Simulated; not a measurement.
## K3VS4: gradients before and after relaxing the atoms

Start: a Materials Project structure (computed, not necessarily an observed phase).

```cif
data_K3VS4
_symmetry_space_group_name_H-M 'Pnma'
_symmetry_Int_Tables_number 62
_cell_length_a 9.1511
_cell_length_b 10.5830
_cell_length_c 9.2085
_cell_angle_alpha 90.000
_cell_angle_beta 90.000
_cell_angle_gamma 90.000
loop_
_atom_site_label
_atom_site_type_symbol
_atom_site_symmetry_multiplicity
_atom_site_Wyckoff_symbol
_atom_site_fract_x
_atom_site_fract_y
_atom_site_fract_z
K1 K 8 d 0.0533 0.9553 0.2079
K2 K 4 c 0.1378 0.2500 0.4170
V V 4 c 0.7835 0.7500 0.0145
S17 S 8 d 0.3311 0.0824 0.0510
S18 S 4 c 0.1971 0.2500 0.7527
S22 S 4 c 0.0003 0.2500 0.0795
```

One atom of each set is listed.

All values are calculated (DFT, PBE, plane waves and PAW, scalar-relativistic, 420 eV cutoff, Γ-centred 3×3×3 k-points, Fermi–Dirac smearing 0.02 eV), not measured.

The largest force at the start is 0.13 eV/Å. Relaxing the ions at fixed cell moves them by 0.008 Å at most (atom 27, S) and 0.006 Å rms.

```csv
site,moved (Å),first shell before,first shell after,V_zz before (10²¹ V/m²),η before
K1,0.004,7 S at 3.18–3.46 Å; also 1 K at 3.75 Å,7 S at 3.18–3.46 Å; also 1 K at 3.75 Å,1.23,0.67
K2,0.004,"7 S at 3.14–3.74 Å; also 2 K at 3.75 Å, 2 S at 4.20 Å","7 S at 3.14–3.73 Å; also 2 K at 3.75 Å, 2 S at 4.20 Å",1.59,0.61
V,0.002,4 S at 2.15–2.16 Å,4 S at 2.15–2.17 Å,-0.64,0.69
S17,0.008,1 V at 2.15 Å,1 V at 2.15 Å,0.73,0.13
S18,0.007,1 V at 2.15 Å,1 V at 2.16 Å,1.54,0.47
S22,0.005,1 V at 2.16 Å,1 V at 2.17 Å,0.71,0.73
```

**Question.** How do the gradients change?

**Answer.** 

```tsv
site	V_zz after	η after	change of V_zz
K1	1.23	0.67	0.00
K2	1.58	0.62	-0.01
V	-0.66	0.72	-0.02
S17	0.83	0.13	+0.10
S18	1.67	0.44	+0.13
S22	0.80	0.66	+0.09
```

The largest change of V_zz is on S18, from 1.54 to 1.67. In per cent, |V_zz| changes by 0 on K, +2 on V, +8 to +13 on S (all sites that start above 0.5).

Time and hardware: of two timed runs behind this (inputs of 32 atoms), the shorter took 20 s of wall time and the longer 43 s, on 4 threads of AMD EPYC 9R14 (Zen 4). Launch command: `dft run input.yaml --threads 4 --pin off --max-ram 8192MiB --backend cpu --events-out ev --progress --plain --runs-dir out`. The hosts were shared, and the program was a development build.
